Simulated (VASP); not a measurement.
# CrBr2: equation of state with PBEsol

CrBr2:

```
Br Cr
1.0
     3.74467   -1.83106    0.00000
     3.74467    1.83106    0.00000
    -0.72685    0.00000    6.46595
Br Cr
2 1
Direct
  0.35423 0.35423 0.76677
  0.64577 0.64577 0.23323
  0.00000 0.00000 0.00000
```

The cell is a database's computed one.

| Item | Value |
| --- | --- |
| Program | VASP 6.6.1 |
| Task | equation of state |
| Functional | PBEsol |
| Potentials or basis | VASP PAW PBE potentials, release 64 (Br, Cr_pv) |
| Cutoff | 520 eV |
| k mesh | 8 × 8 × 4 |
| Occupations | fermi-dirac, width 0.05 eV |
| Spin | collinear spin, ferromagnetic start |
| Starting moments | [0.0, 0.0, 3.0] μB |

```json
{
  "Equilibrium volume": "27.77 Å³/atom (rough: see the caveat)",
  "Bulk modulus at fixed shape and positions": "43 GPa (rough)"
}
```

Energy against volume, from the lowest point:
```
volume (Å³/atom)  energy (meV/atom)
          27.783               0.00
          28.374               1.67
          28.966               6.33
          29.557              13.65
          30.148              23.32
          30.739              35.07
          31.330              48.68
```

All runs of the series together: 30 min on 1 thread of Intel(R) Xeon(R) Platinum 8488C (Sapphire Rapids), on a shared host.

Caveat: the minimum lies near or beyond the end of the volumes run; the cell was scaled at fixed shape and fractional positions, which overstates the stiffness of a crystal with free parameters, most of all of layers and chains; the PAW data sets were made with another functional, which shifts forces and pressure a little; this functional lacks dispersion, which binds the layers, so the pressure and a relaxed spacing across them are unreliable.
